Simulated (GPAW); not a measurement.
# Nb3Si (Pm-3m) in GPAW: convergence with convergence criteria

Aim: find how far convergence criteria must go before the results for Nb3Si settle, at PBE. This setting moves, with any that are tied to it; all else stays.

Program: GPAW 26.7.0. These are calculated values, not measurements. Logs are shortened: lines on timing, memory, paths and dates and some standing lists are left out, and cuts for length are marked. The log counts tension as positive stress, the text compression.

## Step 1: The structure

It takes space group Pm-3m (No. 221, cubic). Conventional cell: a = 4.220 Å, b = 4.220 Å, c = 4.220 Å, α = 90.00°, β = 90.00°, γ = 90.00°. Around Nb (site symmetry 4/mmm) lie 8 Nb at 2.98 Å and 4 Si at 2.98 Å. Around Si (site symmetry m-3m) lie 12 Nb at 2.98 Å.

## Step 2: With convergence criteria density=0.001 energy=0.01 eigenstates=0.0001

run.py reads:

```python
from ase import Atoms
from ase.dft.bandgap import bandgap
from ase.io import write
from ase.units import GPa
from gpaw import GPAW, PW

atoms = Atoms(['Nb', 'Nb', 'Nb', 'Si'],
              cell=[[4.22, 0.0, 0.0],
                    [0.0, 4.22, 0.0],
                    [0.0, 0.0, 4.22]],
              scaled_positions=[[0.5, 0.5, 0.0],
                                [0.5, 0.0, 0.5],
                                [0.0, 0.5, 0.5],
                                [0.0, 0.0, 0.0]],
              pbc=True)

calc = GPAW(mode=PW(600),
            xc='PBE',
            kpts={'size': (6, 6, 6), 'gamma': True},
            occupations={'name': 'fermi-dirac', 'width': 0.05},
            nbands=40,
            convergence={'density': 0.001, 'energy': 0.01, 'eigenstates': 0.0001},
            maxiter=100,
            txt='gpaw.txt')
atoms.calc = calc
energy = atoms.get_potential_energy()
forces = atoms.get_forces()
stress = atoms.get_stress()
calc.write('gs.gpw')
write('result.traj', atoms)
print(f'Energy: {energy:.6f} eV')
print('Forces (eV/A):')
print(forces.round(4))
print('Stress (GPa):', (stress / GPa).round(3))
print('Fermi level:', round(calc.get_fermi_level(), 4), 'eV')
print(f'Gap: {bandgap(calc)[0]:.4f} eV, direct: {bandgap(calc, direct=True)[0]:.4f} eV')
```

Potentials or basis: GPAW PAW data sets (gpaw-data 1.2.1), pw.

Run with:

```console
OMP_NUM_THREADS=1 python run.py
```

gpaw.txt:

```text
__  _  _
 | _ |_)|_||  |
 |__||  | ||/\| - 26.7.0

Input parameters:
  mode=PW(ecut=600.0),
  convergence={'density': 0.001, 'energy': 0.01, 'eigenstates': 0.0001},
  kpts=MonkhorstPack(size=(6, 6, 6), gamma=True),
  maxiter=100,
  nbands=40,
  occupations=Occupations(name='fermi-dirac', width=0.05),
  xc=XC(name='PBE')

Diagonalizing LCAO Hamiltonian
Converting LCAO to pw mode
    .---------.
   /|         |
  / |         |
 *  |         |
 | Nb         |
 |  .---------.
 | /  Nbb    /
 |/         /
 Si--------*

Atoms  # Å, Bohr magnetons
|   | symbol |        x |        y |        z |    initial magnetic moments |
|---|--------|----------|----------|----------|-----------------------------|
| 0 |     Nb | 2.110000 | 2.110000 | 0.000000 | ( 0.0000,  0.0000,  0.0000) |
| 1 |     Nb | 2.110000 | 0.000000 | 2.110000 | ( 0.0000,  0.0000,  0.0000) |
| 2 |     Nb | 0.000000 | 2.110000 | 2.110000 | ( 0.0000,  0.0000,  0.0000) |
| 3 |     Si | 0.000000 | 0.000000 | 0.000000 | ( 0.0000,  0.0000,  0.0000) |

Unit cell  # Å
| periodic |        x |        y |        z |  lengths |    angles |
|----------|----------|----------|----------|----------|-----------|
|      yes | 4.220000 | 0.000000 | 0.000000 | 4.220000 | 90.000000 |
|      yes | 0.000000 | 4.220000 | 0.000000 | 4.220000 | 90.000000 |
|      yes | 0.000000 | 0.000000 | 4.220000 | 4.220000 | 90.000000 |

Number of symmetries: 48
Symmetry operations  # r_c * U_cc + t_c -> r_c
|    | kind |            matrix            |
|----|------|------------------------------|
|  0 |  E   |  1, 0, 0,  0, 1, 0,  0, 0, 1 |
|  1 |  σ   |  1, 0, 0,  0, 1, 0,  0, 0,-1 |
|  2 |  σ   |  1, 0, 0,  0, 0, 1,  0, 1, 0 |
|  3 |  C4  |  1, 0, 0,  0, 0, 1,  0,-1, 0 |
|  4 |  C4  |  1, 0, 0,  0, 0,-1,  0, 1, 0 |
|  5 |  σ   |  1, 0, 0,  0, 0,-1,  0,-1, 0 |
|  6 |  σ   |  1, 0, 0,  0,-1, 0,  0, 0, 1 |
|  7 |  C2  |  1, 0, 0,  0,-1, 0,  0, 0,-1 |
|  8 |  σ   |  0, 1, 0,  1, 0, 0,  0, 0, 1 |
|  9 |  C2  |  0, 1, 0,  1, 0, 0,  0, 0,-1 |
| 10 |  C3  |  0, 1, 0,  0, 0, 1,  1, 0, 0 |
| 11 |  S6  |  0, 1, 0,  0, 0, 1, -1, 0, 0 |
| 12 |  S6  |  0, 1, 0,  0, 0,-1,  1, 0, 0 |
| 13 |  C3  |  0, 1, 0,  0, 0,-1, -1, 0, 0 |
| 14 |  C4  |  0, 1, 0, -1, 0, 0,  0, 0, 1 |
[... 144 lines left out ...]
  Trust region scale: 1.0
  Backstep threshold: 4.0
  History deletion threshold: 6.0
  Fourier metric: weight=20.0, sigma=0.015

occupation numbers:
  Fermi-Dirac:
    width: 0.0500  # eV

poisson solver:
  ecut: 4800.0  # eV

xc functional:
  name: PBE with 2 nearest neighbor stencil

convergence criteria:
- Maximum integral of absolute [dens]ity change: 0.001 electrons / valence electron
- Maximum [total energy] change in last 3 cyles: 0.01 eV / valence electron
- Maximum integral of absolute [eigenst]ate change: 0.0001 eV^2 / valence electron
maximum number of iterations: 100

SCF iterations
|iter     | |      energy | eigst |  dens |
|---------|-|-------------|-------|-------|
|iter:   1| |  -39.258353 | +0.13 |       |
|iter:   2| |  -38.882331 | -2.07 | -0.99 |
|iter:   3| |  -37.832940 | -0.64 | -1.00 |
|iter:   4| |  -37.039518 | -1.54 | -1.30 |
|iter:   5| |  -37.001387 | -3.09 | -1.83 |
|iter:   6| |  -37.004469c| -3.52 | -2.17 |
|iter:   7| |  -37.004279c| -4.72c| -2.87 |
|iter:   8| |  -37.004272c| -5.97c| -3.88c|

Converged in 8 steps
Energy contributions relative to reference atoms: (reference = -319604.787618)

Energy contributions:
  Kinetic:         -23.581847
  Coulomb:           5.894596
  Zero:             -0.110119
  External:          0.000000
  Xc:              -19.184130
  Entropy:          -0.045545
  Spinorbit:         0.000000
  ----------------------------
  Free energy:     -37.027045
  Extrapolated:    -37.004272

dipole moment: (-24.596391, -24.596391, -24.596391)  # |e|*Ang

Fermi level: 9.827
Eigenvalues  # (at kpt = [0.000, 0.000, 0.000])
| band index |      eig [eV] | occ [0-2] |
|------------|---------------|-----------|
|          0 |       -44.976 |     2.000 |
|        ... |               |           |
|         14 |         7.102 |     2.000 |
|         15 |         7.102 |     2.000 |
|         16 |         7.427 |     2.000 |
|         17 |         7.427 |     2.000 |
|         18 |         7.427 |     2.000 |
|         19 |         9.470 |     1.998 |
[... 8 lines left out ...]
|         28 |        14.365 |     0.000 |
|         29 |        15.030 |     0.000 |
|        ... |               |           |
|         39 |        27.889 |     0.000 |

No gap
No difference between direct/indirect transitions

Forces  # eV/Ang
|        x |        y |        z |
|----------|----------|----------|
|  0.00000 |  0.00000 | -0.00000 |  # Nb   0
| -0.00000 |  0.00000 |  0.00000 |  # Nb   1
| -0.00000 |  0.00000 |  0.00000 |  # Nb   2
|  0.00000 | -0.00000 |  0.00000 |  # Si   3

Stress tensor  # eV/Ang^3
|         x |         y |        z |
|-----------|-----------|----------|
|  0.099038 | -0.000000 | 0.000000 |
| -0.000000 |  0.099038 | 0.000000 |
|  0.000000 |  0.000000 | 0.099038 |

# Writing to gs.gpw (mode='')
```

stdout:

```text
Energy: -37.004272 eV
Forces (eV/A):
[[ 0.  0. -0.]
 [-0.  0.  0.]
 [-0.  0.  0.]
 [ 0. -0.  0.]]
Stress (GPa): [15.868 15.868 15.868  0.     0.    -0.   ]
Fermi level: 9.827 eV
Gap: 0.0000 eV, direct: 0.0000 eV
```

Wall time 27 s (1 thread of Arm Neoverse V2, shared host); peak memory 0.19 GiB.

What came out:

```yaml
Free_energy: -37.0270 eV
Pressure: -15.9 GPa
Band_gap_on_the_k_mesh: none (metal or under the smearing width)
```

## Step 3: With convergence criteria default

run.py, as its differences from that of step 2:

```diff
@@ -21,3 +21,2 @@
             nbands=40,
-            convergence={'density': 0.001, 'energy': 0.01, 'eigenstates': 0.0001},
             maxiter=100,
```

Potentials or basis: GPAW PAW data sets (gpaw-data 1.2.1), pw.

Run with:

```console
OMP_NUM_THREADS=1 python run.py
```

It took 31 s on 1 thread of Arm Neoverse V2, shared host; peak memory 0.19 GiB.

It converged, with:

| Item | Value |
| --- | --- |
| Free energy | -37.0270 eV |
| Pressure | -15.9 GPa |
| Band gap on the k mesh | none (metal or under the smearing width) |

## Step 4: With convergence criteria density=1e-05 energy=1e-05

run.py, as its differences from that of step 3:

```diff
@@ -21,2 +21,3 @@
             nbands=40,
+            convergence={'density': 1e-05, 'energy': 1e-05},
             maxiter=100,
```

Run with:

```console
OMP_NUM_THREADS=1 python run.py
```

Wall time 32 s (1 thread of Arm Neoverse V2, shared host); peak memory 0.19 GiB.

It converged, with:

| Item | Value |
| --- | --- |
| Free energy | -37.0270 eV |
| Pressure | -15.9 GPa |
| Band gap on the k mesh | none (metal or under the smearing width) |

## Step 5: With convergence criteria density=1e-05 forces=0.0001

run.py, as its differences from that of step 4:

```diff
@@ -21,3 +21,3 @@
             nbands=40,
-            convergence={'density': 1e-05, 'energy': 1e-05},
+            convergence={'density': 1e-05, 'forces': 0.0001},
             maxiter=100,
```

Run with:

```console
OMP_NUM_THREADS=1 python run.py
```

Wall time 34 s (1 thread of Arm Neoverse V2, shared host); peak memory 0.2 GiB.

Results (log left out):

```
Free energy            : -37.0270 eV
Pressure               : -15.9 GPa
Band gap on the k mesh : none (metal or under the smearing width)
```

## Step 6: With convergence criteria density=1e-06 energy=1e-06 eigenstates=1e-10

run.py, as its differences from that of step 5:

```diff
@@ -21,3 +21,3 @@
             nbands=40,
-            convergence={'density': 1e-05, 'forces': 0.0001},
+            convergence={'density': 1e-06, 'energy': 1e-06, 'eigenstates': 1e-10},
             maxiter=100,
```

Potentials or basis: GPAW PAW data sets (gpaw-data 1.2.1), pw.

Run with:

```console
OMP_NUM_THREADS=1 python run.py
```

It took 35 s on 1 thread of Arm Neoverse V2, shared host; peak memory 0.19 GiB.

The run converged. Its results:

| Item | Value |
| --- | --- |
| Free energy | -37.0270 eV |
| Pressure | -15.9 GPa |
| Band gap on the k mesh | none (metal or under the smearing width) |

## Step 7: The series at a glance

```
                        convergence criteria  energy less the tightest run, at zero smearing (meV/atom)  SCF cycles  CPU time (s)  peak memory (GiB)
density=0.001 energy=0.01 eigenstates=0.0001                                                       0.00           8            27               0.19
                                     default                                                       0.00           9            31               0.19
                  density=1e-05 energy=1e-05                                                       0.00          10            32               0.19
                 density=1e-05 forces=0.0001                                                       0.00          11            34                0.2
density=1e-06 energy=1e-06 eigenstates=1e-10                                                       0.00          11            35               0.19
```

Against the tightest run, the energy stays within 1 meV/atom from density=0.001 energy=0.01 eigenstates=0.0001 on. The tightest run that finished is the yardstick and may itself not be fully converged.

Caveats: so large a pressure means that the cell lies far from this level's equilibrium, or that cutoff or potentials fall short.
